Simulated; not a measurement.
Debugging the orbital character of the bands of KNbO3, space group Pm-3m (Python API).

Input file `knbo3.extxyz`:
```text
5
Lattice="4.02918278 0.0 0.0 0.0 4.02918278 0.0 0.0 0.0 4.02918278" Properties=species:S:1:pos:R:3 pbc="T T T"
K     0.00000000    0.00000000    0.00000000
Nb    2.01459139    2.01459139    2.01459139
O     0.00000000    2.01459139    2.01459139
O     2.01459139    0.00000000    2.01459139
O     2.01459139    2.01459139    0.00000000
```

`knbo3.py`
```python
"""Fat bands of KNbO3 at high-symmetry points."""

from pathlib import Path

import dft as az
import pandas as pd


def main() -> None:
    crystal = az.Crystal.from_extxyz("knbo3.extxyz")

    points = {"G": (0.0, 0.0, 0.0), "X": (0.0, 0.5, 0.0), "M": (0.5, 0.5, 0.0), "R": (0.5, 0.5, 0.5)}
    setup = (
        crystal.calculation()
        .functional("pbe")
        .basis(450)
        .kpoints(4, 4, 4)  # the mesh must be finer for metals
        .occupations(az.OccupationsMethod.FIXED)  # no smearing
        .scf(tolerance=1e-08)
        .band_structure(list(points.values()), intervals=1)
        .fat_bands()
    )
    history = []
    outcome = setup.session().execute(on_event=lambda event: history.append(event["data"]["dr2_ev"]) if event["event"] == "scf_iter" else None)
    data = outcome.report
    print("density residual by iteration (eV):", " ".join(f"{value:.1e}" for value in history[:40]))
    file = Path(outcome.write_results("results")) / "fatbands.tsv"
    names = file.read_text().splitlines()[0].lstrip("# ").split("\t")
    table = pd.read_csv(file, sep="\t", comment="#", names=names)
    near = table[table.e_minus_ef.abs() < 2]
    for ik, label in enumerate(points):
        print(label)
        for _, row in near[near.ik == ik].iterrows():
            main = row[names[4:]].astype(float).nlargest(2)
            print(f"   band {int(row.band):3d} {row.e_minus_ef:7.3f} eV  " + ", ".join(f"{k} {v:.2f}" for k, v in main.items()))


if __name__ == "__main__":
    main()
```

`python knbo3.py` gives:
```text
Traceback (most recent call last):
  File "knbo3.py", line 39, in <module>
    main()
    ~~~~^^
  File "knbo3.py", line 24, in main
    outcome = setup.session().execute(on_event=lambda event: history.append(event["data"]["dr2_ev"]) if event["event"] == "scf_iter" else None)
              ^^^^^^^^^^^^^^^^^^^^^^^
AttributeError: 'dft.Session' object has no attribute 'execute'
```

Find the fault and give the corrected script.

The fault: a session has to be planned before it's executed. The correction:

```diff
--- before
+++ after
@@ -23,3 +23,3 @@
     history = []
-    outcome = setup.session().execute(on_event=lambda event: history.append(event["data"]["dr2_ev"]) if event["event"] == "scf_iter" else None)
+    outcome = setup.session().plan().execute(on_event=lambda event: history.append(event["data"]["dr2_ev"]) if event["event"] == "scf_iter" else None)
     data = outcome.report
```

The mended script runs so:

```console
$ python knbo3.py
density residual by iteration (eV): 1.2e-03 1.7e-04 3.8e-05 5.9e-06 3.5e-07 4.4e-09
G
   band  14  -1.032 eV  o3_l1_2P 0.49, o2_l1_2P 0.36
   band  15  -1.032 eV  o4_l1_2P 0.42, o3_l1_2P 0.32
   band  16  -1.032 eV  o4_l1_2P 0.43, o2_l1_2P 0.38
   band  17  -0.655 eV  o3_l1_2P 0.40, o2_l1_2P 0.32
   band  18  -0.655 eV  o4_l1_2P 0.35, o2_l1_2P 0.32
   band  19  -0.655 eV  o4_l1_2P 0.37, o2_l1_2P 0.34
   band  20   1.502 eV  nb1_l2_4D 1.00, k0_l0_3S 0.00
   band  21   1.502 eV  nb1_l2_4D 1.00, k0_l0_3S 0.00
   band  22   1.502 eV  nb1_l2_4D 1.00, k0_l0_3S 0.00
X
   band  17  -1.454 eV  o2_l1_2P 0.48, o4_l1_2P 0.48
   band  18  -0.847 eV  o2_l1_2P 0.50, o4_l1_2P 0.47
   band  19  -0.847 eV  o4_l1_2P 0.50, o2_l1_2P 0.47
   band  20   1.610 eV  nb1_l2_4D 1.00, k0_l0_3S 0.00
M
   band  16  -1.524 eV  o4_l1_2P 0.95, nb1_l1_4P 0.03
   band  17  -1.391 eV  o4_l1_2P 0.96, k0_l1_3P 0.02
   band  18  -1.391 eV  o4_l1_2P 0.96, k0_l1_3P 0.02
   band  19  -0.037 eV  o2_l1_2P 0.50, o3_l1_2P 0.50
R
   band  17  -0.000 eV  o3_l1_2P 0.49, o2_l1_2P 0.33
   band  18  -0.000 eV  o4_l1_2P 0.39, o2_l1_2P 0.36
   band  19  -0.000 eV  o4_l1_2P 0.43, o2_l1_2P 0.31
```

What to keep in mind:
- No spin polarisation was allowed.
- The computed bands are complete only to about 5.2 eV above the Fermi level.
- The Fermi level of a run with fixed occupations marks the highest occupied state on its mesh, not mid-gap.
- This is a high-temperature or high-pressure form, not the ambient phase.
- This cell is a computed structure, which may not be the phase found in nature.
- Gaps and levels are Kohn-Sham values on a finite set of k-points, without spin-orbit coupling.
- Energies are less the Fermi level and bands count from 0. Only the largest channels are printed, equivalent atoms hold more, and in degenerate sets the split between sites is arbitrary; shells that the potentials lack have no channel.
- Run time: 2 s on 1 thread of Arm Neoverse V2, on a shared host, peak memory 0.4 GiB.
